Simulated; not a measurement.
Something may be wrong with this calculation of BaAlSiH.

input.yaml

```yaml
crystal:
  lattice:
    - [4.3342275204, 0.0, 0.0]
    - [-2.1671137602, 3.7535511384, 0.0]
    - [0.0, 0.0, 5.262552]
  atoms:
    - { symbol: Ba, position: [0.0, 0.0, 0.000436] }
    - { symbol: Si, position: [0.3333333333, 0.6666666667, 0.542307] }
    - { symbol: Al, position: [0.6666666667, 0.3333333333, 0.465248] }
    - { symbol: H, position: [0.6666666667, 0.3333333333, 0.13491] }
hamiltonian:
  xc: pbe
  pseudopotentials: { kind: nc }
kpoints:
  mp_grid: { grid: [7, 7, 5] }
scf:
  occupations: { method: fermi_dirac, width: 0.05 }
  max_iter: 75
output:
  forces: true
  stress: true
  eigenvalues: true
relax:
  f_tol: 0.01
  max_steps: 40
  cell: { stress_tol: 0.05 }
magnetization:
  spin_polarized: true
  spin_orbit: true
```

Potentials or basis: as the typed override names.

Launch:

```console
$ dft run input.yaml --threads 2 --pin off --max-ram 5632MiB --backend cpu --events-out ev --progress --plain --runs-dir out
```

Output:

```text
Error: 2 input errors — fix all and re-run
  1. inconsistent input (magnetization.spin_orbit, magnetization.noncollinear): true requires noncollinear: true — spin–orbit coupling acts on 2-spinor wavefunctions; set both flags
  2. inconsistent input (magnetization.spin_orbit, hamiltonian.pseudopotentials.kind): true requires a fully-relativistic hamiltonian.pseudopotentials.kind (nc_fr or paw_fr), or kind: all_electron without datasets and paw, which then solves Dirac's equation on LAPW. paw_fr resolves this project's PAW files (source: dft) by j as it reads them
```

Q: How did it end, and where is the flaw?

A: The input was rejected before any iteration. The input holds a flaw that was put in on purpose: spin-orbit coupling on scalar files (magnetization = spin_polarized True, spin_orbit True; hamiltonian.pseudopotentials = kind nc).

The PBE cell relaxation behind this (4 atoms in its input) lasted 0.03 s of wall time on 2 threads of Arm Neoverse V1. The host was shared, and the program was a development build.
